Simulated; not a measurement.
**Relaxing Cu₃Sb**

The calculation used DFT PBE, scalar-relativistic, plane waves, PAW.

The start is a database structure of Cu₃Sb, space group Pmmn (No. 59).

The final relaxation ran on this input, with the default PAW datasets:

```yaml
crystal:
  lattice:
    - [4.343706, 0.0, 0.0]
    - [0.0, 5.49945, 0.0]
    - [0.0, 0.0, 4.98255]
  atoms:
    - { symbol: Cu, position: [0.5, 0.0, 0.296682] }
    - { symbol: Cu, position: [0.0, 0.5, 0.703318] }
    - { symbol: Cu, position: [0.0, 0.248254, 0.148797] }
    - { symbol: Cu, position: [0.5, 0.251746, 0.851203] }
    - { symbol: Cu, position: [0.0, 0.751746, 0.148797] }
    - { symbol: Cu, position: [0.5, 0.748254, 0.851203] }
    - { symbol: Sb, position: [0.0, 0.0, 0.660008] }
    - { symbol: Sb, position: [0.5, 0.5, 0.339992] }
basis:
  ecutwfc: 420
kpoints:
  mp_grid: { grid: [10, 8, 8] }
hamiltonian:
  xc: pbe
scf:
  occupations: { method: gaussian, width: 0.1 }
output:
  forces: true
  stress: true
  eigenvalues: true
relax:
  adjacent_minimum: "off"
  f_tol: 0.01
  max_steps: 80
  cell: { stress_tol: 0.05 }
```

Launched as:

```bash
dft run input.yaml --threads 1 --pin off --max-ram 2560MiB --backend cpu --events-out ev --progress --plain --runs-dir out
```

The run took 18 min on 1 thread of Arm Neoverse V2, with other jobs on the host, peak memory 1.2 GiB.

End of the output:

```
SCF converged after 9 iterations
Free energy (F): -52719.399437 eV
Harris-Foulkes:  -52719.399437 eV  (|F-HF|=7.28e-12)
Internal energy: -52719.388930 eV  (E = F + TS)
E sigma→0 (E₀):  -52719.394183 eV
Entropy (-TS):   -0.010507 eV (-1.313 meV/atom)
Fermi energy:    15.291617 eV
--- Per-component energies (eV) ---
  E_band       = -2541.286188
  E_kinetic    = 2215.047885
  E_local      = -30051.279456  (includes V_loc(G=0)·N_el)
  E_nonlocal   = 3087.368271
  E_hartree    = 13415.706258
  E_xc         = -811.875554
  E_vxc        = -882.937492  (∫ρ·V_xc dr)
  E_paw        = -19150.246037  (= ΣΔE_a)
  E_vpaw       = -3740.900311  (= ΣTr[D̂ρ^β])
  E_aug_tail   = 0.001631  (compensation charges beyond the density's cutoff)
  E_ewald      = -21424.111928
  E_smearing   = -0.010507  (= −TS)
  E_closure    =  0.000000  (closes the sum)
  Σ components = -52719.399437   (vs F -52719.399437, Δ=0.00e0)
--- Forces (eV/Å), atoms counted from 1 ---
  atom   1  Cu     0.00000000     0.00000000    -0.00516181
  atom   2  Cu     0.00000000     0.00000000     0.00516181
  atom   3  Cu     0.00000000    -0.00214635    -0.00255861
  atom   4  Cu     0.00000000     0.00214635     0.00255861
  atom   5  Cu     0.00000000     0.00214635    -0.00255861
  atom   6  Cu     0.00000000    -0.00214635     0.00255861
  atom   7  Sb     0.00000000     0.00000000     0.00180478
  atom   8  Sb     0.00000000     0.00000000    -0.00180478
  max |Σ_I F_I| component: 6.94e-18 eV/Å
--- Stress (GPa, compression-positive) ---
       -0.015468       0.000000       0.000000
        0.000000      -0.004324       0.000000
        0.000000       0.000000      -0.000140
  P = ⅓ Tr σ = -0.0066 GPa (-0.066 kbar)
--- Relaxed structure (8 steps of the walk, 7 accepted, 1 SCFs on fresh bases) ---
  F+E_penalty+E_count = -52719.39943668 eV   max|allowed force component| = 5.162e-3 eV/Å   (the final SCF, on the basis selected at the relaxed cell)
  cell:  # Å, volume = 121.7970 Å³
    - [4.257304, 0.0, 0.0]
    - [0.0, 5.430180, 0.0]
    - [0.0, 0.0, 5.268508]
  atoms:
    - { symbol: Cu, position: [0.5, 0.000000, 0.270735] }
    - { symbol: Cu, position: [0.000000, 0.5, 0.729265] }
    - { symbol: Cu, position: [0.000000, 0.246630, 0.143485] }
    - { symbol: Cu, position: [0.5, 0.253370, 0.856515] }
    - { symbol: Cu, position: [0.000000, 0.753370, 0.143485] }
    - { symbol: Cu, position: [0.5, 0.746630, 0.856515] }
    - { symbol: Sb, position: [0.000000, 0.000000, 0.649724] }
    - { symbol: Sb, position: [0.5, 0.5, 0.350276] }
```

Total energies depend on the potentials used, so only differences within one code and one set of settings carry meaning.

The result has space group Pmmn (No. 59). Cu on Wyckoff site b (2 atoms of the primitive cell) is coordinated by 6 Cu at 2.58–2.60 Å, 2 Sb at 2.75 Å and 2 Sb at 2.92 Å; Cu on Wyckoff site e (4 atoms of the primitive cell) is coordinated by 7 Cu at 2.58–2.75 Å, 2 Sb at 2.76 Å and 2 Sb at 2.93–2.98 Å; Sb has 12 Cu at 2.75–2.98 Å.

Against the elements it lies at 0.08 eV/atom. Formation energies are uncorrected and refer to the elements' standard structures at the same level.

For metals, differences of a few meV/atom aren't resolved. Spin–orbit coupling is left out.

Symmetry constrained the relaxation, so the result can be a saddle point.